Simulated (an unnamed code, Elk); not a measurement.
## CaO by two all-electron programs

```yaml
crystal:
  lattice:
    - [0.00000, 2.44900, 2.44900]
    - [2.44900, 0.00000, 2.44900]
    - [2.44900, 2.44900, 0.00000]
  atoms:
    - { symbol: Ca, position: [0.00000, 0.00000, 0.00000] }
    - { symbol: O, position: [0.50000, 0.50000, 0.50000] }
```

Atom numbers follow the list: Ca1, O2.

The conventional cell has a = 4.898 Å, b = 4.898 Å, c = 4.898 Å, α = 90.00°, β = 90.00°, γ = 90.00°. Ca (atom 1) has 6 O at 2.45 Å as nearest neighbours. O (atom 2) is surrounded by 6 Ca at 2.45 Å.

The cell comes from COD entry 9006719, which wasn't checked; take it as a given geometry. It was measured hot, at 1427 K.

Levels of theory: DFT, PBE, all-electron LAPW, scalar-relativistic (unnamed code); DFT, PBE, all-electron APW+lo, Dirac cores, scalar-relativistic bands (Elk 11.2.3 with local patches).

For LAPW: a Γ-centred 9×9×9 k mesh, Fermi–Dirac smearing of 0.03 eV, basis error target 0.25 meV/atom, no spin polarisation. Elk uses a Γ-centred 10×10×10 k mesh, Fermi–Dirac smearing of 0.0272 eV, R·Kmax = 8 on the mean sphere radius, lmax = 10; local orbitals for empty d or f shells were added to the species files.

Levels are in eV from the valence-band top of each run, named by the unnamed code's filling and matched by band index.

```tsv
quantity	unnamed code	Elk	difference
band gap (eV)	3.658	3.671	+0.013
third level below zero at X (0.500, 0.000, 0.500)	-1.317	-1.317	0.000
highest filled level at X (0.500, 0.000, 0.500)	-0.383	-0.383	0.000
lowest empty level at X (0.500, 0.000, 0.500)	3.658	3.671	+0.013
third level below zero at W (0.500, 0.250, 0.750)	-1.193	-1.194	-0.001
highest filled level at W (0.500, 0.250, 0.750)	-1.050	-1.051	-0.001
lowest empty level at W (0.500, 0.250, 0.750)	6.142	6.157	+0.015
third level below zero at U (0.625, 0.250, 0.625)	-1.277	-1.277	0.000
highest filled level at U (0.625, 0.250, 0.625)	-0.735	-0.735	0.000
lowest empty level at U (0.625, 0.250, 0.625)	5.041	5.055	+0.014
```

Problem. How closely do the listed levels (all under 8 eV) agree, and where least?

Solution. On average within 5 meV; the largest difference is 15 meV, for the lowest empty level at W (0.500, 0.250, 0.750). Mesh, smearing or basis can differ between the runs, so the differences give a measure of numerical error and don't rank the programs.

Wall time with 2 atoms in the input: unnamed code, 3.4 s on one thread (processor not recorded). Time covers all that its run computed. The unnamed code was a development build.
